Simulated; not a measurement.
## Sn2Ir: equation of state with PBEsol

Crystal: Sn2Ir.

```
CELL_PARAMETERS angstrom
0.00000 3.16900 3.16900
3.16900 0.00000 3.16900
3.16900 3.16900 0.00000
ATOMIC_POSITIONS crystal
Ir 0.00000 0.00000 0.00000
Sn 0.75000 0.75000 0.75000
Sn 0.25000 0.25000 0.25000
```

- Program: an electronic-structure code
- Task: equation of state
- Functional: PBEsol
- Potentials or basis: all-electron LAPW, scalar-relativistic
- Basis error allowed: 0.002 eV/atom
- k mesh: 7 × 7 × 7
- Occupations: fermi-dirac, width 0.05 eV
- Spin: no spin polarisation

* Equilibrium volume: 21.25 Å³/atom
* Bulk modulus: 127 GPa
* Pressure derivative of the bulk modulus: 6.3

Energy against volume, from the lowest point:
```tsv
volume (Å³/atom)	energy (meV/atom)
19.944	37.04
20.368	16.02
20.792	4.07
21.217	0.00
21.641	2.75
22.065	11.37
22.490	25.08
```

All runs of the series together: 55 s on 2 threads of Arm Neoverse V2, on a shared host.

Spin-orbit coupling is left out, which matters for the levels of Ir.
